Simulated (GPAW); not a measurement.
# SnO2 (Cassiterite) (P4_2/mnm) in GPAW: relaxation of cell and atoms with PBE+D3(BJ)

Aim: the relaxation of cell and atoms of SnO2 (Cassiterite) with PBE+D3(BJ).

Program: GPAW 26.7.0. These are calculated values, not measurements. Logs are shortened: lines on timing, memory, paths and dates and some standing lists are left out, and cuts for length are marked. The log counts tension as positive stress, the text compression.

### 1 Starting point

Symmetry: P4_2/mnm, No. 136, tetragonal system. Conventional cell: a = 4.738 Å, b = 4.738 Å, c = 3.187 Å, α = 90.00°, β = 90.00°, γ = 90.00°. Sn (site symmetry mmm) is surrounded by 6 O at 2.05 to 2.06 Å. O (site symmetry m2m) is surrounded by 3 Sn at 2.05 to 2.06 Å.

### 2 Relaxation of cell and atoms, PBE+D3(BJ)

The input, run.py:

```python
from ase.calculators.mixing import SumCalculator
from ase.filters import FrechetCellFilter
from ase.io import write
from ase.optimize import LBFGS
from ase.spacegroup import crystal
from dftd3.ase import DFTD3
from gpaw import GPAW, PW

# Sn 2a
# O 4f
atoms = crystal(['Sn', 'O'],
                basis=[[0.5, 0.5, 0.5],
                       [0.8071, 0.1929, 0.5]],
                spacegroup=136, setting=1,  # P4_2/mnm
                cellpar=[4.738, 4.738, 3.1865, 90.0, 90.0, 90.0],
                primitive_cell=True)

calc = GPAW(mode=PW(800),
            xc='PBE',
            kpts={'size': (4, 4, 5), 'gamma': True},
            occupations={'name': 'fermi-dirac', 'width': 0.05},
            nbands=43,
            convergence={'density': 1e-05, 'energy': 1e-05},
            maxiter=150,
            txt='gpaw.txt')
atoms.calc = SumCalculator([calc, DFTD3(method='pbe', damping='d3bj')])
opt = LBFGS(FrechetCellFilter(atoms), trajectory='relax.traj', logfile='-')
done = opt.run(fmax=0.05, steps=100)
calc.write('gs.gpw')
write('result.traj', atoms)
print('Converged:', done)
print('Cell:', atoms.cell.cellpar().round(4))
print('Volume:', round(atoms.get_volume(), 4))
print(atoms.get_scaled_positions().round(5))
```

Potentials or basis: GPAW PAW data sets (gpaw-data 1.2.1), pw.

Command:

```
> OMP_NUM_THREADS=1 python run.py
```

gpaw.txt:

```text
__  _  _
 | _ |_)|_||  |
 |__||  | ||/\| - 26.7.0

Input parameters:
  mode=PW(ecut=800.0),
  convergence={'density': 1e-05, 'energy': 1e-05},
  kpts=MonkhorstPack(size=(4, 4, 5), gamma=True),
  maxiter=150,
  nbands=43,
  occupations=Occupations(name='fermi-dirac', width=0.05),
  xc=XC(name='PBE')

Diagonalizing LCAO Hamiltonian
Converting LCAO to pw mode
    .-----------.
   /|           |
  / |           |
 *  | O         |
 |  .---Sn-O----.
 | /       O   /
 |/   O       /
 Sn----------*

Atoms  # Å, Bohr magnetons
|   | symbol |        x |        y |        z |    initial magnetic moments |
|---|--------|----------|----------|----------|-----------------------------|
| 0 |     Sn | 2.369000 | 2.369000 | 1.593250 | ( 0.0000,  0.0000,  0.0000) |
| 1 |     Sn | 0.000000 | 0.000000 | 0.000000 | ( 0.0000,  0.0000,  0.0000) |
| 2 |      O | 3.824040 | 0.913960 | 1.593250 | ( 0.0000,  0.0000,  0.0000) |
| 3 |      O | 0.913960 | 3.824040 | 1.593250 | ( 0.0000,  0.0000,  0.0000) |
| 4 |      O | 1.455040 | 1.455040 | 0.000000 | ( 0.0000,  0.0000,  0.0000) |
| 5 |      O | 3.282960 | 3.282960 | 0.000000 | ( 0.0000,  0.0000,  0.0000) |

Unit cell  # Å
| periodic |        x |        y |        z |  lengths |    angles |
|----------|----------|----------|----------|----------|-----------|
|      yes | 4.738000 | 0.000000 | 0.000000 | 4.738000 | 90.000000 |
|      yes | 0.000000 | 4.738000 | 0.000000 | 4.738000 | 90.000000 |
|      yes | 0.000000 | 0.000000 | 3.186500 | 3.186500 | 90.000000 |

Number of symmetries: 8
Symmetry operations  # r_c * U_cc + t_c -> r_c
|   | kind |            matrix            |
|---|------|------------------------------|
| 0 |  E   |  1, 0, 0,  0, 1, 0,  0, 0, 1 |
| 1 |  σ   |  1, 0, 0,  0, 1, 0,  0, 0,-1 |
| 2 |  σ   |  0, 1, 0,  1, 0, 0,  0, 0, 1 |
| 3 |  C2  |  0, 1, 0,  1, 0, 0,  0, 0,-1 |
| 4 |  σ   |  0,-1, 0, -1, 0, 0,  0, 0, 1 |
| 5 |  C2  |  0,-1, 0, -1, 0, 0,  0, 0,-1 |
| 6 |  C2  | -1, 0, 0,  0,-1, 0,  0, 0, 1 |
| 7 |  i   | -1, 0, 0,  0,-1, 0,  0, 0,-1 |
[... 194 lines left out ...]
Stress tensor  # eV/Ang^3
|         x |         y |         z |
|-----------|-----------|-----------|
| -0.054730 | -0.000000 |  0.000000 |
| -0.000000 | -0.054730 |  0.000000 |
|  0.000000 |  0.000000 | -0.069995 |

Forces  # eV/Ang
|        x |        y |       z |
|----------|----------|---------|
|  0.00000 |  0.00000 | 0.00000 |  # Sn   0
[... 512 lines left out ...]
| 5 |      O |  3.315241 |  3.315241 | -0.000000 | ( 0.0000,  0.0000,  0.0000) |

Unit cell  # Å
| periodic |        x |         y |         z |  lengths |    angles |
|----------|----------|-----------|-----------|----------|-----------|
|      yes | 4.769375 |  0.000003 |  0.000000 | 4.769375 | 90.000000 |
|      yes | 0.000003 |  4.769375 | -0.000000 | 4.769375 | 90.000000 |
|      yes | 0.000000 | -0.000000 |  3.215783 | 3.215783 | 89.999932 |

Number of symmetries: 8
Symmetry operations  # r_c * U_cc + t_c -> r_c
|   | kind |            matrix            |
|---|------|------------------------------|
| 0 |  E   |  1, 0, 0,  0, 1, 0,  0, 0, 1 |
| 1 |  σ   |  1, 0, 0,  0, 1, 0,  0, 0,-1 |
| 2 |  σ   |  0, 1, 0,  1, 0, 0,  0, 0, 1 |
| 3 |  C2  |  0, 1, 0,  1, 0, 0,  0, 0,-1 |
| 4 |  σ   |  0,-1, 0, -1, 0, 0,  0, 0, 1 |
| 5 |  C2  |  0,-1, 0, -1, 0, 0,  0, 0,-1 |
| 6 |  C2  | -1, 0, 0,  0,-1, 0,  0, 0, 1 |
| 7 |  i   | -1, 0, 0,  0,-1, 0,  0, 0,-1 |
[... 209 lines left out ...]
            O
              Sn
                 O
            O
       Sn

Atoms  # Å, Bohr magnetons
|   | symbol |        x |         y |         z |    initial magnetic moments |
|---|--------|----------|-----------|-----------|-----------------------------|
| 0 |     Sn | 2.389730 |  2.389730 |  1.611999 | ( 0.0000,  0.0000,  0.0000) |
| 1 |     Sn | 0.000000 | -0.000000 | -0.000000 | ( 0.0000,  0.0000,  0.0000) |
| 2 |      O | 3.850320 |  0.929141 |  1.611999 | ( 0.0000,  0.0000,  0.0000) |
| 3 |      O | 0.929141 |  3.850320 |  1.611999 | ( 0.0000,  0.0000,  0.0000) |
| 4 |      O | 1.460593 |  1.460593 | -0.000000 | ( 0.0000,  0.0000,  0.0000) |
| 5 |      O | 3.318868 |  3.318868 | -0.000000 | ( 0.0000,  0.0000,  0.0000) |

Unit cell  # Å
| periodic |        x |        y |         z |  lengths |    angles |
|----------|----------|----------|-----------|----------|-----------|
|      yes | 4.779457 | 0.000004 |  0.000000 | 4.779457 | 90.000000 |
|      yes | 0.000004 | 4.779457 | -0.000000 | 4.779457 | 90.000000 |
|      yes | 0.000000 | 0.000000 |  3.223998 | 3.223998 | 89.999899 |

Number of symmetries: 8
Symmetry operations  # r_c * U_cc + t_c -> r_c
|   | kind |            matrix            |
|---|------|------------------------------|
| 0 |  E   |  1, 0, 0,  0, 1, 0,  0, 0, 1 |
| 1 |  σ   |  1, 0, 0,  0, 1, 0,  0, 0,-1 |
| 2 |  σ   |  0, 1, 0,  1, 0, 0,  0, 0, 1 |
| 3 |  C2  |  0, 1, 0,  1, 0, 0,  0, 0,-1 |
| 4 |  σ   |  0,-1, 0, -1, 0, 0,  0, 0, 1 |
| 5 |  C2  |  0,-1, 0, -1, 0, 0,  0, 0,-1 |
| 6 |  C2  | -1, 0, 0,  0,-1, 0,  0, 0, 1 |
| 7 |  i   | -1, 0, 0,  0,-1, 0,  0, 0,-1 |
[... 211 lines left out ...]
            O
              Sn
                 O
            O
       Sn

Atoms  # Å, Bohr magnetons
|   | symbol |        x |         y |         z |    initial magnetic moments |
|---|--------|----------|-----------|-----------|-----------------------------|
| 0 |     Sn | 2.390451 |  2.390451 |  1.612376 | ( 0.0000,  0.0000,  0.0000) |
| 1 |     Sn | 0.000000 | -0.000000 | -0.000000 | ( 0.0000,  0.0000,  0.0000) |
| 2 |      O | 3.853600 |  0.927303 |  1.612376 | ( 0.0000,  0.0000,  0.0000) |
| 3 |      O | 0.927303 |  3.853600 |  1.612376 | ( 0.0000,  0.0000,  0.0000) |
| 4 |      O | 1.463149 |  1.463149 | -0.000000 | ( 0.0000,  0.0000,  0.0000) |
| 5 |      O | 3.317754 |  3.317754 | -0.000000 | ( 0.0000,  0.0000,  0.0000) |

Unit cell  # Å
| periodic |        x |        y |         z |  lengths |    angles |
|----------|----------|----------|-----------|----------|-----------|
|      yes | 4.780899 | 0.000004 |  0.000000 | 4.780899 | 90.000000 |
|      yes | 0.000004 | 4.780899 | -0.000000 | 4.780899 | 90.000000 |
|      yes | 0.000000 | 0.000000 |  3.224752 | 3.224752 | 89.999910 |

Number of symmetries: 8
Symmetry operations  # r_c * U_cc + t_c -> r_c
|   | kind |            matrix            |
|---|------|------------------------------|
| 0 |  E   |  1, 0, 0,  0, 1, 0,  0, 0, 1 |
| 1 |  σ   |  1, 0, 0,  0, 1, 0,  0, 0,-1 |
| 2 |  σ   |  0, 1, 0,  1, 0, 0,  0, 0, 1 |
| 3 |  C2  |  0, 1, 0,  1, 0, 0,  0, 0,-1 |
| 4 |  σ   |  0,-1, 0, -1, 0, 0,  0, 0, 1 |
| 5 |  C2  |  0,-1, 0, -1, 0, 0,  0, 0,-1 |
| 6 |  C2  | -1, 0, 0,  0,-1, 0,  0, 0, 1 |
| 7 |  i   | -1, 0, 0,  0,-1, 0,  0, 0,-1 |
[... 197 lines left out ...]
Forces  # eV/Ang
|        x |        y |        z |
|----------|----------|----------|
|  0.00000 |  0.00000 |  0.00000 |  # Sn   0
|  0.00000 |  0.00000 |  0.00000 |  # Sn   1
|  0.01985 | -0.01985 |  0.00000 |  # O    2
| -0.01985 |  0.01985 | -0.00000 |  # O    3
|  0.02016 |  0.02016 | -0.00000 |  # O    4
| -0.02016 | -0.02016 |  0.00000 |  # O    5

# Writing to gs.gpw (mode='')
```

Run time: 4.5 min. Hardware: 1 thread of Arm Neoverse V1, shared host; peak memory 0.33 GiB.

What came out:

| Property | Result |
| --- | --- |
| Free energy | -40.1558 eV |
| Relaxed volume | 12.28 Å³/atom |
| Relaxed cell | a = 4.781 Å, b = 4.781 Å, c = 3.225 Å, α = 90.00°, β = 90.00°, γ = 90.00° |
| Space group after relaxing (to 0.05 Å) | P4_2/mnm (No. 136) |
| Energy gained by relaxing | 8.0 meV/atom |
| Ionic steps | 6 |
| Pressure after relaxing | -0.1 GPa |
| Largest force after relaxing | 0.023 eV/Å |
| Band gap on the k mesh | 0.94 eV, direct |
| Dispersion energy per atom | -0.216 eV |

Forces on the atoms (eV/Å):
```
Sn   0.000  0.000  0.000
Sn   0.000  0.000  0.000
O    0.016 -0.016  0.000
O   -0.016  0.016  0.000
O    0.017  0.017  0.000
O   -0.017 -0.017  0.000
```

The path:
| step | energy change (eV) | largest force (eV/Å) | pressure (GPa) | volume (Å³) |
| --- | --- | --- | --- | --- |
| 1 | 0.0000 | 0.2591 | 6.48 | 71.53 |
| 2 | -0.0128 | 0.1545 | 5.56 | 71.78 |
| 3 | -0.0393 | 0.1674 | 1.97 | 72.87 |
| 4 | -0.0427 | 0.1687 | 1.19 | 73.15 |
| 5 | -0.0473 | 0.0854 | -0.04 | 73.65 |
| 6 | -0.0479 | 0.0233 | -0.12 | 73.71 |

Final structure:
```cif
data_structure
_symmetry_space_group_name_H-M 'P 1'
_symmetry_Int_Tables_number 1
_cell_length_a 4.7809
_cell_length_b 4.7809
_cell_length_c 3.2248
_cell_angle_alpha 90.000
_cell_angle_beta 90.000
_cell_angle_gamma 90.000
_cell_volume 73.71
loop_
_atom_site_label
_atom_site_type_symbol
_atom_site_fract_x
_atom_site_fract_y
_atom_site_fract_z
_atom_site_occupancy
Sn1 Sn 0.50000 0.50000 0.50000 1
Sn2 Sn 0.00000 0.00000 0.00000 1
O1 O 0.80604 0.19396 0.50000 1
O2 O 0.19396 0.80604 0.50000 1
O3 O 0.30604 0.30604 0.00000 1
O4 O 0.69396 0.69396 0.00000 1
```

Levels at points of the mesh, in eV from the valence-band top:
```
           k point  band 24  band 25  band 26  band 27  band 28  band 29
(0.00, 0.00, 0.00)    -0.75    -0.75     0.00     0.94     5.91     6.16
(0.50, 0.00, 0.00)    -1.20    -0.61    -0.61     4.14     4.14     6.93
(0.50, 0.50, 0.00)    -1.32    -0.86    -0.86     4.55     4.55     7.32
```

Caveat: the k mesh is coarse; the real-space grid changes only in steps as the cell moves; spin-orbit coupling is left out, which moves the levels of the heavy elements. Zero-point motion and thermal expansion aren't in these numbers.
